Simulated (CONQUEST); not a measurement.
The system is SnO2 (Cassiterite).

```xyz
6
Lattice="3.1865 0.0000 0.0000 0.0000 4.7380 0.0000 0.0000 0.0000 4.7380" Properties=species:S:1:pos:R:3 pbc="T T T"
Sn    1.5933    2.3690    2.3690
Sn    0.0000    0.0000    0.0000
O     1.5933    0.9140    0.9140
O     0.0000    3.2830    1.4550
O     1.5933    3.8240    3.8240
O     0.0000    1.4550    3.2830
```

Program: CONQUEST 1.3. Alike in all runs: task single point; level PBE; no spin polarisation; cell as given; k mesh 8 × 6 × 6; smearing fermi-dirac 0.05 eV.

Q: Order these runs on this cell by their pressure, lowest first.
A. potentials or basis PseudoDojo NC PBE, SZ, grid cutoff 150 Ha
B. potentials or basis PseudoDojo NC PBE, DZP, grid cutoff 150 Ha
C. potentials or basis PseudoDojo NC PBE, SZP, grid cutoff 150 Ha

A: B (17.8 GPa), C (21.7 GPa), A (29.0 GPa).

Caveats: the basis of atomic orbitals isn't converged, which shifts pressures, moduli and gaps; so large a pressure means that the cell lies far from this level's equilibrium, or that cutoff or potentials fall short (some runs); the atomic basis is small (some runs); the pressure on the cell as given is tens of GPa (some runs).

Timing: 3 timed runs behind this (PBE single point) took 20 to 99 s of wall time each, on one thread of AMD EPYC 9R45 (Zen 5) or Intel Xeon Platinum 8488C (Sapphire Rapids). Launch command: `Conquest`. The hosts were shared with other jobs.
